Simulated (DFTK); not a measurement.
Runs of DFTK 0.8.2 on HfN. It takes space group Fm-3m (No. 225, cubic). Conventional cell: a = 4.512 Å, b = 4.512 Å, c = 4.512 Å, α = 90.00°, β = 90.00°, γ = 90.00°. Hf (site symmetry m-3m) has 6 N at 2.26 Å as nearest neighbours. N (site symmetry m-3m) has 6 Hf at 2.26 Å as nearest neighbours. 

```tsv
task	level	potentials or basis	cell	k mesh	cutoff (eV)	valence electrons	mesh quality	gap on the mesh (eV)	pressure (GPa)
band structure	r2SCAN	SG15 1.2 (PBE)	as given	7 × 7 × 7	1225	Hf 26, N 5	not flagged	none	-7.4
single point	PBEsol	dojo.nc.sr.pbesol.v0_4_1.standard.upf (PBEsol)	atoms moved at random, drawn with an rms of 0.05 Å	10 × 10 × 10	1143	Hf 12, N 5	not flagged	none	-0.9
single point	PBEsol	dojo.nc.sr.pbesol.v0_4_1.standard.upf (PBEsol)	as given	10 × 10 × 10	1143	Hf 12, N 5	not flagged	none	(a)
band structure	PBEsol	cp2k.nc.sr.pbe.v0_1.semicore.gth (PBE, GTH)	as given	9 × 9 × 9	2231	Hf 12, N 5	not flagged	none	-6.0
```

Alike in all rows: no spin polarisation; smearing fermi-dirac 0.05 eV.

Fill in the values left out.

(a) -2.8.

Caveats: the potentials were made for another functional, which shifts forces and pressure (some runs); spin-orbit coupling is left out, which moves the levels of the heavy elements (some runs); GTH potentials come without recommended cutoffs, and this one wasn't checked for convergence (some runs).

A k mesh can miss the band edges, and the runs leave out spin-orbit coupling on Hf.

A gap of «none» marks a metal or a gap under the smearing width.

Wall-clock times with 2 atoms in the input: r2SCAN band structure, 2.9 min; PBEsol band structure, 5.1 min; PBEsol single point (2 runs), 68 s to 22 min each. They ran on one thread of various AMD EPYC and Intel Xeon processors. Launch command: `julia --threads=1 run.jl`. The times give a sense of scale, and aren't a controlled comparison. The hosts were shared, so the times are rough.
